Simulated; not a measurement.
A first try at a G0W0 quasiparticle calculation of SnS, space group Fm-3m, using the DFT code, driven from Python.

`sns_gw.py`:
```python
'''Quasiparticle gap of SnS by G0W0.'''

import dft as az

SETTINGS = {
    'k_spacing': 0.68,
    'tolerance': 1e-08,
    'filling': 'fixed',
}


def main() -> None:
    system = (
        az.Lattice.of((0.0, 2.9, 2.9), (2.9, 0.0, 2.9), (2.9, 2.9, 0.0))
        .atom('Sn', (0.5, 0.5, 0.5))
        .atom('S', (0.0, 0.0, 0.0))
    )

    model = (
        system.calculation()
        .functional(az.Functional.LDA)
        .basis(38 * az.Ry)
        .kpoints(spacing=SETTINGS['k_spacing'])
        .scf(tolerance=SETTINGS['tolerance'])
        .occupations(SETTINGS['filling'])
        .gw(empty_bands=60, screening_cutoff=120, quasiparticle_bands=('v1', 'c1'))
    )
    events = []
    done = model.session().execute(on_event=events.append, runs_dir='gw_run')
    gw = next(e['data'] for e in events if e['event'] == 'gw_qp')
    top = gw['frontier_bands']['highest_filled_band']
    for qp in gw['qp']:
        if qp['ik'] == 0:
            print('band', qp['band'], 'shift', round(qp['e_qp_ev'] - qp['eps_ks_ev'], 3), 'eV, Z =', round(qp['z'], 3))
    for key, label in (('eps_ks_ev', 'Kohn-Sham'), ('e_qp_ev', 'G0W0')):
        filled = max(qp[key] for qp in gw['qp'] if qp['band'] <= top)
        empty = min(qp[key] for qp in gw['qp'] if qp['band'] > top)
        print(f'{label} gap on the mesh: {empty - filled:.3f} eV')
    print('static dielectric eigenvalues (RPA, this mesh):', [round(e, 3) for e in gw['screening'][0]['eps_tensor_eigenvalues']])


if __name__ == '__main__':
    main()
```

```console
$ python sns_gw.py
Traceback (most recent call last):
  File "sns_gw.py", line 43, in <module>
    main()
    ~~~~^^
  File "sns_gw.py", line 29, in main
    done = model.session().execute(on_event=events.append, runs_dir='gw_run')
           ^^^^^^^^^^^^^^^^^^^^^^^
AttributeError: 'dft.Session' object has no attribute 'execute'
```

Find the fault and give the corrected script.

The fault: a session has to be planned before it's executed. The change:

```diff
--- before
+++ after
@@ -28,3 +28,3 @@
     events = []
-    done = model.session().execute(on_event=events.append, runs_dir='gw_run')
+    done = model.session().plan().execute(on_event=events.append, runs_dir='gw_run')
     gw = next(e['data'] for e in events if e['event'] == 'gw_qp')
```

With that change:

Running `python sns_gw.py` prints:
```text
band 10 shift -0.14 eV, Z = 0.755
band 11 shift 0.806 eV, Z = 0.765
Kohn-Sham gap on the mesh: 2.107 eV
G0W0 gap on the mesh: 2.689 eV
static dielectric eigenvalues (RPA, this mesh): [7.186, 7.186, 7.186]
```

What to keep in mind:
- Energy and stress may still move on a finer k-point mesh.
- The structure is a deposited one; some such entries were measured under pressure or heat, so a shift against it needn't be the functional's error alone.
- Mesh, empty bands and screening cutoff are small, so the quasiparticle gap isn't converged, and it is read on the mesh points alone. Spin-orbit coupling is left out, which matters for heavy elements.
- Hardware and time: 3.4 s on 1 thread of Arm Neoverse V2, with other jobs on the host, peak memory 0.35 GiB.

(Lines on the test bed's own set-up are left out of the output.)
